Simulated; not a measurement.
Crystal: NbC (Niobocarbide).

```
Nb C
1.0
     0.00000    2.23455    2.23455
     2.23455    0.00000    2.23455
     2.23455    2.23455    0.00000
Nb C
1 1
Direct
  0.00000 0.00000 0.00000
  0.50000 0.50000 0.50000
```

* Program: an electronic-structure code
* Task: relaxation of cell and atoms
* Functional: PBEsol0
* Potentials or basis: built-in PAW
* Cutoff: 420 eV (not typed: the program's choice for these potentials)
* k mesh: 5 × 5 × 5
* Occupations: fermi-dirac, width 0.05 eV
* Spin: no spin polarisation

At the start: volume 11.16 Å³/atom.

Task: Where does the relaxation end?

Result: It ends after 5 steps and the volume is 10.86 Å³/atom (-2.6 %); space group Fm-3m (No. 225, to 0.05 Å).

Step by step:
```
step  energy change (eV)  largest force (eV/Å)  volume (Å³)
   1              0.0000                0.0000        22.32
   2             -0.0113                0.0000        21.38
   3             -0.0171                0.0000        21.74
   4             -0.0171                0.0000        21.73
   5             -0.0165                0.0000        21.73
```

Final structure:
```
CELL_PARAMETERS angstrom
0.00000 2.21479 2.21479
2.21479 0.00000 2.21479
2.21479 2.21479 0.00000
ATOMIC_POSITIONS crystal
Nb 0.00000 0.00000 0.00000
C 0.50000 0.50000 0.50000
```

Caveat: the k mesh is coarse (spacing up to 0.49 Å⁻¹), so the values aren't converged, least of all with exact exchange; the plane-wave basis is chosen anew once the cell has moved, so the energies of steps on either side of that aren't comparable; the PAW data sets come from PBE, with cores solved anew for the run's functional, which leaves a small shift of forces and pressure.

Cost: the PBEsol0 cell relaxation behind this (2 atoms in its input) took 22 s (wall time) on 2 threads of Arm Neoverse V2, with a peak memory of 0.62 GiB. Launch command: `dft run input.yaml --threads 2 --pin off --max-ram 5632MiB --backend cpu --events-out ev --progress --plain --runs-dir out`. The host was shared, so the time is rough. The program was a development build.
